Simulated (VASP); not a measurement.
# BAs (F-43m) in VASP: settings compared, part 2 of 2

VASP 6.6.1. Earlier steps stand in the parts before.

### Step 3. Single point, PBE+D3(BJ)

This run uses another cell than the first one, of 9.88 Å³/atom, 0.706 times its volume.

File INCAR:

```
PREC = Accurate
ENCUT = 520
EDIFF = 1E-6
ISMEAR = 1
SIGMA = 0.014
LREAL = False
LASPH = True
NELM = 100
ALGO = Normal
ISIF = 2
LWAVE = False
LCHARG = False
GGA = PE
IVDW = 12
NBANDS = 11
```

File KPOINTS:

```
Automatic mesh
0
Gamma
  1 1 1
```

File POSCAR:

```
BAs
1.0
    0.0000000000      2.1456129803      2.1456129803
    2.1456129803      0.0000000000      2.1456129803
    2.1456129803      2.1456129803      0.0000000000
B As
1 1
Direct
    0.2500000000      0.2500000000      0.2500000000
    0.0000000000      0.0000000000      0.0000000000
```

Potentials or basis: VASP PAW PBE potentials, release 64 (B, As).

Command:

```
$ cat potpaw_PBE.64/B/POTCAR potpaw_PBE.64/As/POTCAR > POTCAR
$ mpirun -np 1 vasp_gam > vasp.out
```

OUTCAR:

```text
PREC = Accurate
   ENCUT = 520
   EDIFF = 1E-6
   ISMEAR = 1
   LREAL = False
   LASPH = True
   NELM = 100
   ISIF = 2
   GGA = PE
   IVDW = 12
 IVDW          = 12

 ion  position               nearest neighbor table
   1  0.250  0.250  0.250-   2 1.86   2 1.86   2 1.86   2 1.86
   2  0.000  0.000  0.000-   1 1.86   1 1.86   1 1.86   1 1.86

  LATTYP: Found a face centered cubic cell.
 ALAT       =     4.2912259606

  Lattice vectors:

 A1 = (   0.0000000000,   2.1456129803,   2.1456129803)
 A2 = (   2.1456129803,   0.0000000000,   2.1456129803)
 A3 = (   2.1456129803,   2.1456129803,   0.0000000000)

Analysis of symmetry for initial positions (statically):
=====================================================================
 Subroutine PRICEL returns:
 Original cell was already a primitive cell.

 Routine SETGRP: Setting up the symmetry group for a
 face centered cubic supercell.

 Subroutine GETGRP returns: Found 24 space group operations
 (whereof 24 operations were pure point group operations)
 out of a pool of 48 trial point group operations.

The static configuration has the point symmetry T_d .

Analysis of symmetry for dynamics (positions and initial velocities):
=====================================================================
 Subroutine PRICEL returns:
 Original cell was already a primitive cell.

 Routine SETGRP: Setting up the symmetry group for a
 face centered cubic supercell.

 Subroutine GETGRP returns: Found 24 space group operations
 (whereof 24 operations were pure point group operations)
 out of a pool of 48 trial point group operations.

The dynamic configuration has the point symmetry T_d .

 Subroutine INISYM returns: Found 24 space group operations
 (whereof 24 operations are pure point group operations),
 and found     1 'primitive' translations

----------------------------------------------------------------------------------------

                                     Primitive cell

  volume of cell :      19.7553

  direct lattice vectors                    reciprocal lattice vectors
     0.000000000  2.145612980  2.145612980    -0.233033639  0.233033639  0.233033639
     2.145612980  0.000000000  2.145612980     0.233033639 -0.233033639  0.233033639
     2.145612980  2.145612980  0.000000000     0.233033639  0.233033639 -0.233033639

  length of vectors
     3.034354976  3.034354976  3.034354976     0.403626102  0.403626102  0.403626102

  position of ions in fractional coordinates (direct lattice)
     0.250000000  0.250000000  0.250000000
     0.000000000  0.000000000  0.000000000

  ion indices of the primitive-cell ions
   primitive index   ion index
                 1           1
                 2           2

----------------------------------------------------------------------------------------

 KPOINTS: Automatic mesh

Automatic generation of k-mesh.
 Grid dimensions read from file:
 generate k-points for:    1    1    1

 Generating k-lattice:

  Cartesian coordinates                     Fractional coordinates (reciprocal lattice)
    -0.233033639  0.233033639  0.233033639     1.000000000  0.000000000  0.000000000
     0.233033639 -0.233033639  0.233033639     0.000000000  1.000000000  0.000000000
     0.233033639  0.233033639 -0.233033639     0.000000000  0.000000000  1.000000000

  Length of vectors
     0.403626102  0.403626102  0.403626102

  Shift w.r.t. Gamma in fractional coordinates (k-lattice)
     0.000000000  0.000000000  0.000000000

 Subroutine IBZKPT returns following result:
 ===========================================

 Found      1 irreducible k-points:

 Following reciprocal coordinates:
            Coordinates               Weight
  0.000000  0.000000  0.000000      1.000000
   k-points           NKPTS =      1   k-points in BZ     NKDIM =      1   number of bands    NBANDS=     11
   number of dos      NEDOS =    301   number of ions     NIONS =      2
   total plane-waves  NPLWV =  13824
   dimension x,y,z NGX =    24 NGY =   24 NGZ =   24
   dimension x,y,z NGXF=    48 NGYF=   48 NGZF=   48
   ions per type =               1   1
   NGX,Y,Z   is equivalent  to a cutoff of  13.15, 13.15, 13.15 a.u.
   NGXF,Y,Z  is equivalent  to a cutoff of  26.30, 26.30, 26.30 a.u.
 SYSTEM =  unknown system
   PREC   = accura    normal or accurate (medium, high low for compatibility)
   ISTART =      0    job   : 0-new  1-cont  2-samecut
   ICHARG =      2    charge: 1-file 2-atom 10-const
   ISPIN  =      1    spin polarized calculation?
   LNONCOLLINEAR =      F non collinear calculations
   LSORBIT =      F    spin-orbit coupling
   LASPH  =      T    aspherical Exc in radial PAW
   ENCUT  =  520.0 eV  38.22 Ry    6.18 a.u.   5.64  5.64  5.64*2*pi/ulx,y,z
   NELM   =    100;   NELMIN=  2; NELMDL= -5     # of ELM steps
   EDIFF  = 0.1E-05   stopping-criterion for ELM
   LREAL  =      F    real-space projection
   EDIFFG = 0.1E-04   stopping-criterion for IOM
   NSW    =      0    number of steps for IOM
   IBRION =     -1    ionic relax: 0-MD 1-quasi-New 2-CG
   NFREE  =      0    steps in history (QN), initial steepest desc. (CG)
   ISIF   =      2    stress and relaxation
   ISYM   =      2    0-nonsym 1-usesym 2-fastsym
   POTIM  = 0.5000    time-step for ionic-motion
   TEBEG  =    0.0;   TEEND  =   0.0 temperature during run
   PSTRESS=    0.0 pullay stress
   NELECT =       8.0000    total number of electrons
   NUPDOWN=      -1.0000    fix difference up-down
   EMIN   =  10.00;   EMAX   =-10.00  energy-range for DOS
   EFERMI =   0.00;   METHOD = LEGACY
   ISMEAR =     1;   SIGMA  =   0.01  broadening in eV -4-tet -1-fermi 0-gaus
   EFERMI_NEDOS =   21; number of points for ismear=-14 and -15
   IALGO  =     38    algorithm
   IMIX   =      4    mixing-type and parameters
     AMIX     =   0.40;   BMIX     =  1.00
     AMIX_MAG =   1.60;   BMIX_MAG =  1.00
  volume/ion in A,a.u.               =       9.88        66.66
  Fermi-wavevector in a.u.,A,eV,Ry     =   1.211184  2.288806 19.959292  1.466967
  Thomas-Fermi vector in A             =   2.346707
   LORBIT       =      0    0 simple, 1 ext, 2 COOP (PROOUT), +10 PAW based schemes
   GGA     = PE    functional components
   LHFCALC =     F    Hartree Fock is set to
   AEXX    =    0.0000 exact exchange contribution
   IVDW    =    12    specifies the selected vdW correction
   LEPSILON=     F    determine dielectric tensor
   LRPA    =     F    only Hartree local field effects (RPA)
 non-spin polarized calculation
 Methfessel and Paxton  Order N= 1 SIGMA  =   0.01
  energy-cutoff  :      520.00
  volume of cell :       19.76
 maximum number of plane-waves:       266
 NGX is ok and might be reduce to    24
   NGX = 11   NGY = 11   NGZ = 11

 number of electron       8.0000000 magnetization

 Free energy of the ion-electron system (eV)
  ---------------------------------------------------
  ext. energy  EPLUGINS =         0.00000000
  ---------------------------------------------------
  free energy    TOTEN  =        19.67792462 eV

  energy without entropy =       19.67792462  energy(sigma->0) =       19.67792462

 E-fermi :  12.0810     XC(G=0): -11.4956

 val. band max:       12.0015704095   @ k =   0.0000   0.0000   0.0000
 cond. band min:      14.8757313718   @ k =   0.0000   0.0000   0.0000
 fundamental gap:      2.8741609623
 Fermi energy:        12.0809966792

 k-point     1 :       0.0000    0.0000    0.0000
  band No.  band energies     occupation
      1      -7.7118      2.00000
      2      12.0016      2.00000
      3      12.0016      2.00000
      4      12.0016      2.00000
      5      14.8757      0.00000
      6      14.8757      0.00000
      7      14.8757      0.00000
      8      20.4966      0.00000
      9      22.1754      0.00000
     10      25.2807      0.00000
     11      25.2808      0.00000

------------------------ aborting loop because EDIFF is reached ----------------------------------------

 Edisp (eV)   -0.91031

 E8    (eV) :    -0.3600

  FORCE on cell =-STRESS in cart. coord.  units (eV):
  Direction    XX          YY          ZZ          XY          YZ          ZX
  --------------------------------------------------------------------------------------
  -------------------------------------------------------------------------------------
  Total      34.33997    34.33997    34.33997     0.00000    -0.00000     0.00000
  in kB    2785.00705  2785.00705  2785.00705     0.00000    -0.00000     0.00000
  external pressure =     2785.01 kB  Pullay stress =        0.00 kB

 VOLUME and BASIS-vectors are now :
 -----------------------------------------------------------------------------
  energy-cutoff  :      520.00
  volume of cell :       19.76
      direct lattice vectors                 reciprocal lattice vectors
     0.000000000  2.145612980  2.145612980    -0.233033639  0.233033639  0.233033639
     2.145612980  0.000000000  2.145612980     0.233033639 -0.233033639  0.233033639
     2.145612980  2.145612980  0.000000000     0.233033639  0.233033639 -0.233033639

 POSITION                                       TOTAL-FORCE (eV/Angst)
 -----------------------------------------------------------------------------------
      1.07281      1.07281      1.07281        -0.000000     -0.000000     -0.000000
      0.00000      0.00000      0.00000         0.000000      0.000000      0.000000
 -----------------------------------------------------------------------------------
    total drift:                                0.000000      0.000000      0.000000

  FREE ENERGIE OF THE ION-ELECTRON SYSTEM (eV)
  ---------------------------------------------------
  free  energy   TOTEN  =        18.7676136953 eV

  energy  without entropy=       18.7676136953  energy(sigma->0) =       18.76761370
```

Run time: 2.8 s. Hardware: 1 thread of Intel Xeon Platinum 8259CL at 2.50GHz (Skylake/Cascade Lake), shared host; peak memory 0.14 GiB.

What came out:

```yaml
Free_energy: 18.7676 eV
Pressure: 278.5 GPa
Band_gap_on_the_k_mesh: 2.87 eV, direct
Dispersion_energy_per_atom: -0.455 eV
```

Caveat: the k mesh is coarse (spacing up to 2.54 Å⁻¹), so the values aren't converged; the pressure on the cell as given is tens of GPa; an odd mesh through Γ misses points on the zone boundary, where band edges often lie.

### Step 4. Single point, PBE

File INCAR:

```
PREC = Accurate
ENCUT = 520
EDIFF = 1E-6
ISMEAR = 1
SIGMA = 0.1
LREAL = F
LASPH = T
NELM = 80
ALGO = Normal
ISIF = 2
LWAVE = F
LCHARG = F
GGA = PE
NBANDS = 11
```

File KPOINTS:

```
Automatic mesh
0
Gamma
  6 6 6
```

File POSCAR:

```
BAs
1.0
    0.0000000000      2.4096270000      2.4096270000
    2.4096270000      0.0000000000      2.4096270000
    2.4096270000      2.4096270000      0.0000000000
B As
1 1
Direct
    0.2500000000      0.2500000000      0.2500000000
    0.0000000000      0.0000000000      0.0000000000
```

Command:

```
$ cat potpaw_PBE.64/B/POTCAR potpaw_PBE.64/As/POTCAR > POTCAR
$ mpirun -np 1 vasp_std > vasp.out
```

Wall time 6.6 s (1 thread of Intel Xeon Platinum 8259CL at 2.50GHz (Skylake/Cascade Lake), shared host); peak memory 0.15 GiB.

Results (log left out):

```yaml
Free_energy: -11.3950 eV
Pressure: -0.2 GPa
Band_gap_on_the_k_mesh: 1.29 eV, indirect (least direct gap 3.24 eV)
```

Levels at points of the mesh, in eV from the valence-band top:
```csv
k point,band 1,band 2,band 3,band 4,band 5,band 6,band 7,band 8
"(0.00, 0.00, 0.00)",-15.16,0.00,0.00,0.00,3.24,3.24,3.24,4.35
"(0.50, 0.00, 0.00)",-12.39,-8.60,-1.78,-1.78,2.54,4.75,4.75,8.81
"(0.50, 0.50, 0.00)",-11.11,-8.39,-3.97,-3.97,1.46,1.46,11.12,11.12
```

### Step 5. The runs side by side

```csv
level,cell,k mesh,smearing,mesh quality,gap on the mesh (eV),pressure (GPa)
PBE,"F-43m, 13.99 Å³/atom",6 × 6 × 6,gaussian 0.1 eV,not flagged,1.29,-0.2
PBE+D3(BJ),"F-43m, 9.88 Å³/atom",1 × 1 × 1,methfessel-paxton 0.014 eV,coarse,2.87,278.5
PBE,"F-43m, 13.99 Å³/atom",6 × 6 × 6,methfessel-paxton 0.1 eV,not flagged,1.29,-0.2
```

Alike in all rows: task single point; potentials or basis VASP PAW PBE potentials, release 64 (B, As); no spin polarisation; cutoff (eV) 520.

Caveats: some runs use coarse meshes; the pressure on the cell as given is tens of GPa (some runs); an odd mesh through Γ misses points on the zone boundary, where band edges often lie (some runs).

Total energies depend on the potentials used, so only differences within one code and one set of settings carry meaning.
